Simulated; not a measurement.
# SnO₂: frozen normal mode

Level of theory: DFT LDA, scalar-relativistic, plane waves, PAW. Cutoff 420 eV, Γ-centred 6×6×8 k-points, Gaussian smearing of 0.05 eV. No spin polarisation. Energies are free energies at this smearing, counted from the undisturbed cell; pressure is positive in compression.

Reference structure (relaxed at this level):

```
Sn O
1.0
     4.72127    0.00000    0.00000
     0.00000    4.72425    0.00000
     0.00000    0.00000    3.19002
Sn O
2 4
Direct
  0.50000 0.50000 0.50000
  0.00000 0.00000 0.00000
  0.30557 0.30657 0.00000
  0.80557 0.19343 0.50000
  0.19443 0.80657 0.50000
  0.69443 0.69343 0.00000
```

A zone-centre mode of this cell is frozen in: each atom moves by x times its row below, so x is the largest displacement.
```
atom ux uy uz
 Sn1  0.000  0.000   0.000
 Sn2  0.000  0.000   0.000
  O3  0.000  0.000   0.000
  O4  0.000  0.000   1.000
  O5  0.000  0.000  -1.000
  O6  0.000  0.000   0.000
```

Task: Over the sampled range (-0.3000 to 0.2625), is the undisturbed cell the lowest point?

Result: Yes, every other sampled point lies higher. The harmonic wavenumber of this mode is 467 cm⁻¹ (no LO–TO term).

Task: Does the gap on the k-mesh survive along the scan?

Result: It is 1.16 eV in the undisturbed cell and stays between 1.16 and 1.17 eV.

The scan:

| x (Å) | ΔE (meV/cell) |
| --- | --- |
| -0.3000 | 1208.4 |
| -0.1500 | 291.9 |
| 0.0000 | 0.0 |
| 0.0375 | 18.0 |
| 0.0750 | 72.3 |
| 0.1125 | 163.3 |
| 0.1875 | 459.1 |
| 0.2250 | 666.4 |
| 0.2625 | 915.6 |

Time and hardware: 9 of the runs behind this (LDA single point; inputs of 6 atoms) needed 4.4 to 20 s of wall time each (median 6.6 s), on 1 to 2 threads of Intel Xeon at 2.5 GHz (Skylake/Cascade Lake) or virtual AMD Turin (Zen 5). Launch command of the longest: `dft run input.yaml --threads 1 --pin off --max-ram 2560MiB --backend cpu --events-out ev --progress --plain --runs-dir out`. The hosts were shared with other jobs. The program was a development build.
